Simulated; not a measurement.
# Cr2B (I4/mcm): relaxation of cell and atoms with PBEsol

Aim: the relaxation of cell and atoms of Cr2B with PBEsol.

All numbers are computed with an electronic-structure code; they aren't measurements. Logs are shortened: lines on timing, memory, paths and dates and some standing lists are left out, and cuts for length are marked.

## Step 1: The crystal as given

Symmetry: I4/mcm, No. 140, tetragonal system. The conventional cell has a = 5.185 Å, b = 5.185 Å, c = 4.316 Å, α = 90.00°, β = 90.00°, γ = 90.00°. Cr (site symmetry m2m) has 4 B at 2.21 Å and 3 Cr at 2.45 to 2.48 Å as nearest neighbours. B (site symmetry 422) is surrounded by 2 B at 2.16 Å and 8 Cr at 2.21 Å.

## Step 2: Relaxation of cell and atoms, PBEsol, collinear spin, ferromagnetic start

Contents of input.yaml:

```yaml
crystal:
  lattice:
    - [-2.5925, 2.5925, 2.158]
    - [2.5925, -2.5925, 2.158]
    - [2.5925, 2.5925, -2.158]
  atoms:
    - { symbol: Cr, position: [0.833, 0.667, 0.5], spin: 3.0 }
    - { symbol: Cr, position: [0.333, 0.833, 0.166], spin: 3.0 }
    - { symbol: Cr, position: [0.167, 0.333, 0.5], spin: 3.0 }
    - { symbol: Cr, position: [0.667, 0.167, 0.834], spin: 3.0 }
    - { symbol: B, position: [0.75, 0.75, 0.0] }
    - { symbol: B, position: [0.25, 0.25, 0.0] }
hamiltonian:
  xc: pbesol
  pseudopotentials: { kind: paw }
magnetization:
  spin_polarized: true
kpoints:
  mp_grid: { grid: [8, 8, 8] }
scf:
  occupations: { method: fermi_dirac, width: 0.05 }
output:
  forces: true
  stress: true
  eigenvalues: true
relax:
  f_tol: 0.01
  max_steps: 40
  cell: { stress_tol: 0.05 }
```

Potentials or basis: built-in PAW.

Started as:

```bash
> dft run input.yaml --threads 2 --pin off --max-ram 5632MiB --backend cpu --events-out ev --progress --plain --runs-dir out
```

Log:

```text
Warning: RAYON_NUM_THREADS=2 ignored (pool sized by the plan → 2); use --threads N
Engine: dft, aarch64-unknown-linux-gnu
Pseudopotentials: kind: paw
Pseudopotential: Cr, paw, valence charge 14, recommended cutoff 420 eV (normal), Cr.paw
Pseudopotential: B, paw, valence charge 3, recommended cutoff 420 eV (normal), B.paw
Functional definition: PBEsol
  exchange = pbesol_x
  correlation = pbesol_c
Crystal: 6 atoms, lattice volume = 58.016 Å³
Basis set: ecut = 420 eV, 1135 PW (Γ), exchange–correlation on 60×60×60 points (8 copies of the dense FFT grid, shifted against one another)
Bands: 45, of which v1, the nominal top of the filled ones, is band 31 counted from 1 (30 counted from 0)
Symmetry: 16 space group operations
Space group: I4/mcm (ITA 140), of the structure as read, at distance tolerance 3.9e-5 Å
Magnetic group: BNS 140.541 (UNI 1201), of the structure as read, at distance tolerance 3.9e-5 Å
k-points: 59 of 512
Non-local potential: Cr, projectors of the file, l = 0: 3, l = 1: 2, l = 2: 3, l = 3: 1
Non-local potential: B, projectors of the file, l = 0: 2, l = 1: 2, l = 2: 1
PAW form: soft (Blöchl's): semilocal exchange-correlation on the pseudo side does not see the compensation charge
PAW frozen core: Cr, regenerated for the run's functional, and the local potential with it (the file was generated under x = pbe(κ = 0.804, μ = 0.2195149727645171), c = pbe(β = 0.06672455060314922))
PAW frozen core: B, regenerated for the run's functional, and the local potential with it (the file was generated under x = pbe(κ = 0.804, μ = 0.2195149727645171), c = pbe(β = 0.06672455060314922))
PAW one-centre angular grid: Cr, 590 points (default); XC on 64 Gauss nodes
PAW one-centre angular grid: B, 110 points (default); XC on 64 Gauss nodes
Initial density: superposition of atomic densities (chi_scale 0.1, normalization cell)
Starting moments: Σ|m| = 12 μB on 4 of 6 sites
Initial wavefunctions: pseudopotential atomic-orbital guess
Functional: x = pbesol(κ = 0.804, μ = 0.12345679012345678), c = pbesol(β = 0.046)
SCF iter   1: F=—  HF=-13711.341036 eV  |F-HF|=—  |Δ(HF+E_count)|=         —  Δρ=2.21e-1 (↑2.21e-1 ↓7.78e-2)  dr2=4.29e1  dr2_m=5.56e0  M=5.778 μB ∫|m|=6.388 μB  β_m=0.30  ethr=3.10e-3  ⟨swp⟩=6.3  Hψ=17611  notcnv=0  defer=1
Mixer restart at iter 1: flushing history
preconditioner: auto → Kerker (q_TF=auto, 2.759 Å⁻¹)  [metal: Δε(μ)=0.042 eV  Ē_g=8.100 eV  σ=0.050 eV  W_gap=0.21  n_scr=16 (ndim 8)  ℏωp=26.7 eV  f_vac=0.000  D(μ)=4.19/eV (n_scr^D=46)]
spin=Collinear: Kerker preconditioning applied to the charge; magnetization (m = ρ↑ − ρ↓) channel mixes plain (no charge-response kernel on spin).
SCF iter   2: F=—  HF=-13703.970389 eV  |F-HF|=—  |Δ(HF+E_count)|=    7.37e0  Δρ=1.25e-1 (↑1.25e-1 ↓5.00e-2)  dr2=1.25e1  dr2_m=2.47e0  M=5.561 μB ∫|m|=6.199 μB  β_m=0.47  ethr=3.10e-3  ⟨swp⟩=3.0  Hψ=11801  notcnv=0  defer=317
SCF iter   3: F=—  HF=-13702.392539 eV  |F-HF|=—  |Δ(HF+E_count)|=    1.58e0  Δρ=3.92e-2 (↑3.79e-2 ↓3.92e-2)  dr2=2.57e-1  dr2_m=6.69e-1  M=4.517 μB ∫|m|=5.139 μB  β_m=0.73  ethr=3.10e-3  ⟨swp⟩=2.8  Hψ=10657  notcnv=0  defer=297
SCF iter   4: F=—  HF=-13705.187860 eV  |F-HF|=—  |Δ(HF+E_count)|=         —  Δρ=8.06e-2 (↑8.06e-2 ↓7.52e-2)  dr2=7.32e-2  dr2_m=3.21e0  M=0.507 μB ∫|m|=0.784 μB  β_m=1.00  ethr=4.14e-4  ⟨swp⟩=2.6  Hψ=11004  notcnv=0  defer=302
Mixer restart at iter 4: flushing history
SCF iter   5: F=—  HF=-13704.535588 eV  |F-HF|=—  |Δ(HF+E_count)|=   6.52e-1  Δρ=1.66e-2 (↑2.83e-3 ↓1.66e-2)  dr2=1.24e-1  dr2_m=4.37e-2  M=0.253 μB ∫|m|=0.335 μB  β_m=0.73  ethr=8.06e-5  ⟨swp⟩=2.7  Hψ=11290  notcnv=0  defer=303
SCF iter   6: F=—  HF=-13704.507807 eV  |F-HF|=—  |Δ(HF+E_count)|=   2.78e-2  Δρ=9.41e-3 (↑9.41e-3 ↓3.10e-3)  dr2=2.17e-2  dr2_m=1.77e-2  M=0.134 μB ∫|m|=0.175 μB  β_m=0.73  ethr=8.06e-5  ⟨swp⟩=2.4  Hψ=11206  notcnv=0  defer=323
SCF iter   7: F=—  HF=-13704.500526 eV  |F-HF|=—  |Δ(HF+E_count)|=   7.28e-3  Δρ=4.53e-3 (↑2.48e-3 ↓4.53e-3)  dr2=2.79e-3  dr2_m=6.42e-3  M=0.084 μB ∫|m|=0.109 μB  β_m=0.87  ethr=3.49e-5  ⟨swp⟩=2.0  Hψ=9847  notcnv=0  defer=333
SCF iter   8: F=—  HF=-13704.499303 eV  |F-HF|=—  |Δ(HF+E_count)|=   1.22e-3  Δρ=1.37e-3 (↑1.14e-3 ↓1.37e-3)  dr2=6.23e-5  dr2_m=8.34e-4  M=0.036 μB ∫|m|=0.047 μB  β_m=0.93  ethr=4.50e-6  ⟨swp⟩=2.4  Hψ=9053  notcnv=0  defer=333
SCF iter   9: F=—  HF=-13704.499330 eV  |F-HF|=—  |Δ(HF+E_count)|=   2.76e-5  Δρ=6.63e-4 (↑3.34e-4 ↓6.63e-4)  dr2=8.03e-5  dr2_m=1.29e-4  M=0.012 μB ∫|m|=0.015 μB  β_m=0.97  ethr=1.00e-7  ⟨swp⟩=2.0  Hψ=7899  notcnv=0  defer=333
SCF iter  10: F=—  HF=-13704.499315 eV  |F-HF|=—  |Δ(HF+E_count)|=   1.49e-5  Δρ=9.07e-5 (↑2.80e-5 ↓9.07e-5)  dr2=7.56e-6  dr2_m=6.94e-7  M=0.002 μB ∫|m|=0.002 μB  β_m=0.95  ethr=1.00e-7  ⟨swp⟩=1.5  Hψ=6220  notcnv=0  defer=333
[... 85 lines left out ...]
SCF 6 converged in 7 iterations: F = -13704.670695 eV  dr2 = 1.38e-11
relax step   6: F+E_penalty+E_count = -13704.67069505 eV  Δ(F+E_penalty+E_count) = +2.226e-3 eV  max|allowed force component| = 1.417e-4 eV/Å  Δτ_max = 0.0000 Å  P = -0.039 GPa  Ω = 54.771 Å³  stress off target by 4.02e-2 GPa  SCF on the basis re-selected at this cell (its energy is not comparable with the rows above)  (7 SCF iters)
basis re-selected at this cell: Δ(F+E_penalty+E_count) = +2.226e-3 eV, ΔP = -0.045 GPa vs the last step (what re-selecting the basis moved, of the pressure what is left beyond the Pulay correction that the steps carried, after the strain that the cell walked since its last selection, with what the two solves' SCF thresholds leave and, on support functions, any second-order correction that the steps lacked; it is no measure of the basis error at this ecutwfc). This SCF's stress stands 4.02e-2 GPa from its target on what of the cell is left free (relax.cell.stress_tol is 5.00e-2 GPa) and its largest allowed force component is 1.42e-4 eV/Å (relax.f_tol is 1.00e-2 eV/Å): within both
SCF converged after 7 iterations
Magnetization: -0.0000 μB (31.0000 up, 31.0000 down)
Absolute magnetization: 0.0000 μB (∫|ρ↑−ρ↓|, with the PAW one-centre terms)
Spin contamination: 0.0000 ħ² per cell (⟨S²⟩ above its minimum at these occupations)
Per-site moments (μB) at R_I (Å): [(-2.2436424062708863e-9, 0.8965008555390684), (-2.243642466985132e-9, 0.8965008555390688), (-2.243642297747948e-9, 0.8965008555390688), (-2.2436422305948116e-9, 0.8965008555390688), (4.002944442979989e-10, 0.8733755399968507), (4.0029438007835555e-10, 0.8733755399968507)]
Free energy (F): -13704.670695 eV
Harris-Foulkes:  -13704.670695 eV  (|F-HF|=9.09e-12)
Internal energy: -13704.626730 eV  (E = F + TS)
E sigma→0 (E₀):  -13704.648713 eV
Entropy (-TS):   -0.043965 eV (-7.328 meV/atom)
Fermi energy:    19.025937 eV
--- Per-component energies (eV) ---
  E_band       = -523.951255
  E_kinetic    = 1478.136779
  E_local      = -4950.745302  (includes V_loc(G=0)·N_el)
  E_nonlocal   = 340.618076
  E_hartree    = 2180.826507
  E_xc         = -625.666317
  E_vxc        = -796.162386  (∫ρ·V_xc dr)
  E_paw        = -4817.496208  (= ΣΔE_a)
  E_vpaw       = -957.452642  (= ΣTr[D̂ρ^β])
  E_aug_tail   = 0.001515  (compensation charges beyond the density's cutoff)
  E_ewald      = -7310.971200
  E_core_change = 0.669420  (= ΣΔE_core)
  E_smearing   = -0.043965  (= −TS)
  E_closure    = -0.000000  (closes the sum)
  Σ components = -13704.670695   (vs F -13704.670695, Δ=0.00e0)
--- Forces (eV/Å), atoms counted from 1 ---
  atom   1  Cr     0.00014167    -0.00014167    -0.00000000
  atom   2  Cr    -0.00014167    -0.00014167     0.00000000
  atom   3  Cr    -0.00014167     0.00014167     0.00000000
  atom   4  Cr     0.00014167     0.00014167    -0.00000000
  atom   5  B     -0.00000000     0.00000000     0.00000000
  atom   6  B      0.00000000     0.00000000    -0.00000000
  max |Σ_I F_I| component: 4.16e-17 eV/Å
--- Stress (GPa, compression-positive) ---
       -0.038318       0.000000      -0.000000
        0.000000      -0.038318       0.000000
       -0.000000       0.000000      -0.040183
  P = ⅓ Tr σ = -0.0389 GPa (-0.389 kbar)
--- Band table (eV; the first three rows and the last of 118) ---
  k-point 0 ↑: bands = ["-52.4825", "-52.3488", "-52.2481", "-52.2481", "-24.0824", "-24.0529", "-24.0529", "-24.0409", "-24.0409", "-23.9436", "-23.9362", "-23.7746", "-23.7199", "-23.4637", "-23.4263", "-23.4263", "7.3721", "12.6206", "14.4869", "14.8110", "15.1507", "15.1507", "15.9463", "16.2116", "16.2116", "16.3927", "16.3927", "17.0091", "18.2984", "18.5708", "18.9168", "19.2762", "19.2762", "19.7799", "20.3647", "20.3647", "21.0047", "22.1246", "22.9368", "22.9368", "23.9871", "23.9871", "25.2848", "25.4095", "26.4901"]
  k-point 1 ↑: bands = ["-52.4756", "-52.3497", "-52.2541", "-52.2481", "-24.0983", "-24.0702", "-24.0530", "-24.0414", "-24.0308", "-23.9209", "-23.9147", "-23.7873", "-23.6979", "-23.4681", "-23.4515", "-23.4277", "7.5304", "12.7082", "14.1743", "14.2259", "15.4453", "15.5360", "16.0112", "16.1690", "16.1925", "16.2685", "16.4436", "16.9393", "18.3681", "18.5773", "18.9129", "19.0461", "19.1661", "19.9788", "20.3673", "20.5241", "21.0285", "21.9771", "22.3962", "22.9981", "23.7655", "23.9162", "25.5460", "25.5816", "27.1461"]
  k-point 2 ↑: bands = ["-52.4573", "-52.3517", "-52.2708", "-52.2482", "-24.1058", "-24.0989", "-24.0532", "-24.0328", "-24.0226", "-23.8955", "-23.8673", "-23.8158", "-23.6475", "-23.5116", "-23.4819", "-23.4315", "7.9660", "12.9512", "13.4050", "13.7582", "15.4164", "15.7759", "15.9222", "16.1314", "16.1867", "16.4614", "16.5746", "16.8303", "18.5230", "18.7519", "18.7565", "18.8816", "18.9126", "20.2244", "20.3304", "20.7810", "21.0849", "21.5837", "21.8041", "22.9579", "23.2821", "23.8068", "25.7121", "26.2908", "28.0184"]
  k-point 58 ↓: bands = ["-52.3510", "-52.3510", "-52.3173", "-52.3101", "-24.2930", "-24.1610", "-24.0864", "-23.9335", "-23.9335", "-23.9100", "-23.7383", "-23.7126", "-23.5580", "-23.5580", "-23.5410", "-23.5410", "9.9286", "12.1239", "13.1150", "13.1150", "14.8883", "15.2596", "15.2596", "16.3419", "16.4870", "17.2363", "17.6721", "17.7859", "17.7859", "17.8938", "18.4752", "18.9183", "19.3225", "19.3225", "20.1307", "20.7768", "20.7768", "21.0713", "21.2663", "21.2663", "21.3758", "23.0675", "26.9639", "26.9639", "28.5021"]
--- Relaxed structure (5 steps of the walk, 5 accepted, 1 SCFs on fresh bases) ---
  F+E_penalty+E_count = -13704.67069505 eV   max|allowed force component| = 1.417e-4 eV/Å   (the final SCF, on the basis selected at the relaxed cell)
  cell:  # Å, volume = 54.7710 Å³
    - [-2.543060964586437, 2.543060964586437, 2.117274036356002]
    - [2.543060964586437, -2.543060964586437, 2.117274036356002]
    - [2.543060964586437, 2.543060964586437, -2.117274036356002]
  atoms:
    - { symbol: Cr, position: [0.8344631491824617, 0.6655368508175388, 0.49999999999999994] }
    - { symbol: Cr, position: [0.33446314918246167, 0.8344631491824616, 0.16892629836492304] }
    - { symbol: Cr, position: [0.16553685081753847, 0.3344631491824615, 0.5] }
    - { symbol: Cr, position: [0.6655368508175384, 0.16553685081753847, 0.8310737016350769] }
    - { symbol: B, position: [0.7500000000000001, 0.7500000000000001, 2.788048016677585e-20] }
    - { symbol: B, position: [0.25000000000000006, 0.25000000000000006, 2.788048016677568e-20] }
```

Wall time 66 s (2 threads of Arm Neoverse V2, shared host); peak memory 0.51 GiB.

What came out:

```
Free energy                            : -13704.6707 eV
Relaxed volume                         : 9.13 Å³/atom
Relaxed cell                           : a = 4.173 Å, b = 4.173 Å, c = 4.173 Å, α = 104.91°, β = 104.91°, γ = 119.03°
Space group after relaxing (to 0.05 Å) : I4/mcm (No. 140)
Energy gained by relaxing              : 28.6 meV/atom
Ionic steps                            : 6
Pressure after relaxing                : 0.0 GPa
Band gap on the k mesh                 : none (metal or under the smearing width)
Net moment                             : 0.00 μB per cell
Absolute moment                        : 0.00 μB per cell
```

The path:
```tsv
step	energy change (eV)	largest force (eV/Å)	volume (Å³)
1	0.0000	0.0391	58.02
2	-0.1649	0.0056	55.43
3	-0.1736	0.0061	54.71
4	-0.1736	0.0131	54.75
5	-0.1736	0.0004	54.77
6	-0.1714	0.0002	54.77
```

Final structure:
```
Cr B
1.0
    -2.54306    2.54306    2.11727
     2.54306   -2.54306    2.11727
     2.54306    2.54306   -2.11727
Cr B
4 2
Direct
  0.83446 0.66554 0.50000
  0.33446 0.83446 0.16893
  0.16554 0.33446 0.50000
  0.66554 0.16554 0.83107
  0.75000 0.75000 0.00000
  0.25000 0.25000 0.00000
```

Levels at points of the mesh, in eV from the Fermi level:
Spin up:
| k point | band 28 | band 29 | band 30 | band 31 | band 32 | band 33 | band 34 | band 35 |
| --- | --- | --- | --- | --- | --- | --- | --- | --- |
| (0.00, 0.00, 0.00) | -2.02 | -0.73 | -0.46 | -0.11 | 0.25 | 0.25 | 0.75 | 1.34 |
| (0.00, 0.00, -0.50) | -1.64 | -0.63 | -0.50 | -0.32 | 0.25 | 0.26 | 0.58 | 1.40 |
| (0.00, -0.50, 0.00) | -2.04 | -1.18 | -1.18 | 0.19 | 0.19 | 1.17 | 1.17 | 1.44 |
| (-0.50, -0.50, -0.50) | -1.24 | -1.24 | -1.13 | -0.55 | -0.11 | 0.30 | 0.30 | 1.10 |
Spin down:
```csv
k point,band 29,band 30,band 31,band 32,band 33,band 34
"(0.00, 0.00, 0.00)",-0.73,-0.46,-0.11,0.25,0.25,0.75
"(0.00, 0.00, -0.50)",-0.63,-0.50,-0.32,0.25,0.26,0.58
"(0.00, -0.50, 0.00)",-1.18,-1.18,0.19,0.19,1.17,1.17
"(-0.50, -0.50, -0.50)",-1.24,-1.13,-0.55,-0.11,0.30,0.30
```

Caveat: the starting moments collapsed, and a magnetic state may lie lower; the plane-wave basis is chosen anew once the cell has moved, so the energies of steps on either side of that aren't comparable; the PAW data sets come from PBE, with cores solved anew for the run's functional, which leaves a small shift of forces and pressure; the starting moments weren't kept.
